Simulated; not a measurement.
Runs of the program on KBr. The structure is cubic, space group Fm-3m (No. 225). Conventional cell: a = 6.600 Å, b = 6.600 Å, c = 6.600 Å, α = 90.00°, β = 90.00°, γ = 90.00°. Br (site symmetry m-3m) has 6 K at 3.30 Å as nearest neighbours. Around K (site symmetry m-3m) lie 6 Br at 3.30 Å.

| task | level | spin | cell | k mesh | smearing | points for each segment of the path | gap on the mesh (eV) | pressure (GPa) | relaxed volume (Å³/atom) |
| --- | --- | --- | --- | --- | --- | --- | --- | --- | --- |
| relaxation of cell and atoms | revPBE+D4 | off | relaxed | 7 × 7 × 7 | fermi-dirac 0.05 eV | - | 4.58 | 0.0 | 37.99 |
| single point | PBE | off | as given | 7 × 7 × 7 | gaussian 0.011 eV | - | 4.44 | 0.7 | - |
| band structure | LDA | off | as given | 7 × 7 × 7 | fermi-dirac 0.05 eV | 14 | 4.03 | -1.6 | - |
| relaxation of cell and atoms | LDA | off | relaxed | 7 × 7 × 7 | fermi-dirac 0.05 eV | - | 4.32 | 0.0 | 32.39 |
| relaxation of cell and atoms | RPBE+D4 | off | relaxed | 7 × 7 × 7 | fermi-dirac 0.05 eV | - | 4.58 | 0.0 | 38.50 |
| single point | PBE | off | as given | 7 × 7 × 7 | gaussian 0.026 eV | - | 4.44 | 0.7 | - |
| relaxation of cell and atoms | RPBE+D3(BJ) | off | relaxed | 7 × 7 × 7 | fermi-dirac 0.05 eV | - | 5.66 | 0.0 | (b) |
| single point | PBE | off | as given | 7 × 7 × 7 | gaussian 0.025 eV | - | 4.44 | 0.7 | - |
| relaxation of cell and atoms | PBE+D4 | off | relaxed | 7 × 7 × 7 | fermi-dirac 0.05 eV | - | 4.43 | 0.0 | (c) |
| relaxation of cell and atoms | PBEsol | off | relaxed | 7 × 7 × 7 | fermi-dirac 0.05 eV | - | (a) | 0.0 | 35.11 |
| relaxation of cell and atoms | PBEsol+D4 | off | relaxed | 7 × 7 × 7 | fermi-dirac 0.05 eV | - | 4.40 | 0.0 | (d) |
| band structure | LDA | SOC, no magnetisation | as given | 5 × 5 × 5 | fermi-dirac 0.05 eV | 14 | 3.87 | -1.6 | - |

Alike in all rows: potentials or basis built-in PAW; cutoff (eV) 420.

Q: Fill in the values left out.

A: (a) 4.34; (b) 27.23; (c) 36.03; (d) 34.23.

Caveats: odd divisions of the mesh miss points on the zone boundary, where band edges often lie, so the gap on the mesh can be too wide (some runs); the PAW data sets come from PBE, with cores solved anew for the run's functional, which leaves a small shift of forces and pressure (some runs); the plane-wave basis is chosen anew once the cell has moved, so the energies of steps on either side of that aren't comparable (some runs); the volume moved by over 15 % (some runs); the volume moved by -24 % from the deposited cell, more than functionals usually miss (some runs).

A k mesh can miss the band edges, and rows without SOC leave out spin-orbit coupling on Br.

Run times: 12 timed runs behind this (inputs of 2 atoms) took 0.72 to 14 s of wall time each (median 2.5 s), on 2 threads of Arm Neoverse V1. For example: PBE single point (3 runs), 0.72 to 1.4 s each; PBEsol cell relaxation, 2.4 s; revPBE+D4 cell relaxation, 2.5 s; LDA cell relaxation, 2.7 s; LDA band structure, 3.1 s; LDA band structure with spin-orbit coupling, 14 s. Launch command: `dft run input.yaml --threads 2 --pin off --max-ram 5632MiB --backend cpu --events-out ev --progress --plain --runs-dir out`. The times give a sense of scale, and aren't a controlled comparison. The hosts were shared, and the program was a development build.
